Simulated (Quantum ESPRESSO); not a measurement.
## GdB2 under changes of volume

One of the cells (12.420 Å³/atom); the others are scaled copies at fixed shape and fractional positions:

```
Gd B
1.0
     3.30203    0.00000    0.00000
    -1.65102    2.85964    0.00000
     0.00000    0.00000    3.94602
Gd B
1 2
Direct
  0.00000 0.00000 0.00000
  0.33333 0.66667 0.50000
  0.66667 0.33333 0.50000
```

The cell comes from a database or a generator and needn't be the stable form of this composition.

| Property | Result |
| --- | --- |
| Program | Quantum ESPRESSO 7.5 |
| Functional | PBE |
| Potentials or basis | SSSP 1.3 efficiency PBE |
| Cutoff | 748 eV |
| Density cutoff | 5987 eV |
| k mesh | 9 × 9 × 7 |
| Occupations | fermi-dirac, width 0.05 eV |
| Spin | collinear spin, ferromagnetic start |
| Starting moments | [7.0, 0.0, 0.0] μB |

```tsv
volume (Å³/atom)	energy over the lowest point (meV/atom)	pressure (GPa)	moment (μB per cell)
11.675	22.05	9.8	7.23
11.923	?	?	?
12.172	2.21	2.9	7.22
12.420	0.00	-0.2	7.21
12.669	2.43	-3.0	7.21
12.917	9.03	-5.6	7.20
13.165	19.40	-8.0	7.19
```

Question: What does the run at 11.923 Å³/atom give?

Answer: Energy over the lowest point 9.43 meV/atom; pressure 6.2 GPa; moment 7.23 μB per cell.

Worked out: A Birch-Murnaghan fit of order 3 (a polynomial in V^(-2/3)) to the other rows has its minimum at 12.41 Å³/atom with B0 = V·E''(V) = 148 GPa and B' = 3.5 at fixed shape and positions, which overstates the stiffness. It gives 9.40 meV/atom at 11.923 Å³/atom, against the run's 9.43, and -dE/dV = 6.4 GPa, against 6.2. A straight line through the other rows of the moment, of slope -0.0259 μB per Å³/atom, gives 7.23 μB, against the run's 7.23.

Energies are extrapolated to zero smearing.

Caveats: a cell with one magnetic atom can't hold antiferromagnetic order, which such compounds often take; without U or exact exchange the f levels are misplaced, which can shift volumes.

Time and hardware: 7 timed runs behind this (PBE single point; inputs of 3 atoms) needed 1.9 to 2.1 min of wall time each (median 2 min), on one thread of Arm Neoverse V1. Launch command: `OMP_NUM_THREADS=1 pw.x -in pw.in > pw.out`. The hosts were shared with other jobs, which can slow a run.
